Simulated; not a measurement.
Crystal: TaCuN2.

```xyz
4
Lattice="1.5680 0.9053 5.8127 -1.5680 0.9053 5.8127 0.0000 -1.8106 5.8127" Properties=species:S:1:pos:R:3 pbc="T T T"
Ta    0.0000    0.0000    8.7190
Cu    0.0000    0.0000    0.0000
N     0.0000    0.0000   15.3629
N     0.0000    0.0000    2.0751
```

```yaml
Program: an electronic-structure code
Task: single point
Functional: PBEsol
Potentials_or_basis: all-electron LAPW, scalar-relativistic
Cutoff: 449 eV (chosen from the basis error)
Basis_error_allowed: 0.001 eV/atom
k_mesh: 10 × 10 × 10
Occupations: fermi-dirac, width 0.05 eV
Spin: no spin polarisation
```

On this cell: pressure 17.3 GPa; largest force 6.382 eV/Å; band gap on the k mesh 0.94 eV, indirect (least direct gap 1.38 eV).

The same run follows on a disturbed copy (atoms moved at random, drawn with an rms of 0.05 Å):

```
CELL_PARAMETERS angstrom
1.56800 0.90529 5.81267
-1.56800 0.90529 5.81267
0.00000 -1.81057 5.81267
ATOMIC_POSITIONS crystal
Ta 0.48658 0.52746 0.48767
Cu 0.99817 0.00461 0.00294
N 0.88661 0.88414 0.87167
N 0.13081 0.10698 0.12200
```

Problem. What does the disturbed cell give?

Solution. The energy moves by +52.3 meV/atom; pressure 19.9 GPa; largest force 7.018 eV/Å; band gap on the k mesh 1.12 eV, indirect (least direct gap 1.34 eV).

Forces on the atoms (eV/Å):
```
Ta   1.416 -0.458  0.246
Cu   0.119  0.014 -0.113
N   -0.167 -0.379  6.701
N   -1.369  0.823 -6.834
```

Stress tensor (GPa, compression positive):
```
29.89 -1.86  3.10
-1.86 26.20 -3.12
 3.10 -3.12  3.68
```

Caveats: spin-orbit coupling is left out, which moves the levels of the heavy elements; so large a pressure means that the cell lies far from this level's equilibrium, or that cutoff or potentials fall short (some runs); forces of over 1 eV/Å show positions far from the minimum, so gaps and moduli don't describe the material at rest (some runs).

A k mesh can miss the band edges.

Run times: of two timed runs behind this (PBEsol single point; inputs of 4 atoms), the shorter took 70 s of wall time and the longer 8.1 min, on 2 threads of Intel Xeon Platinum 8375C (Ice Lake). Launch command: `dft run input.yaml --threads 2 --pin off --max-ram 8192MiB --backend cpu --events-out ev --progress --plain --runs-dir out`. The hosts were shared with other jobs. The program was a development build.
